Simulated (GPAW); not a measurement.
CrWN2, 4 atoms in the cell. It takes space group R3m (No. 160, trigonal). Conventional cell: a = 2.857 Å, b = 2.857 Å, c = 15.989 Å, α = 90.00°, β = 90.00°, γ = 120.00°. Around W (site symmetry 3m) lie 6 N at 2.13 to 2.14 Å. Cr (site symmetry 3m) is surrounded by 6 N at 2.11 Å. N (site symmetry 3m) has 3 Cr at 2.11 Å and 3 W at 2.13 Å as nearest neighbours. N (site symmetry 3m) is surrounded by 3 Cr at 2.11 Å and 3 W at 2.14 Å. The cell comes from a database or a generator and needn't be the stable form of this composition.

* Program: GPAW 26.7.0
* Task: single point
* Functional: PBEsol
* Potentials or basis: PAW data sets generated in the run's folder for this functional
* Cutoff: 600 eV
* Basis: pw
* k mesh: 9 × 9 × 9
* Occupations: fermi-dirac, width 0.05 eV
* Spin: collinear spin, ferromagnetic start
* Starting moments: [0.0, 4.0, 0.0, 0.0] μB
* Maxiter: 120
* Convergence: default

Potentials or basis: PAW data sets generated in the run's folder for this functional, pw.

Launch:

```console
$ gpaw-setup -f PBEsol Cr N W
$ OMP_NUM_THREADS=1 python run.py
```

Hardware: 1 thread of Arm Neoverse V1 (shared host).

How long does it take, and how much memory?

Wall time 6.4 min on 1 thread of Arm Neoverse V1 (shared host), peak memory 0.36 GiB. Counts: scf iterations 16, plane waves 1271, bands 30, k points 85.
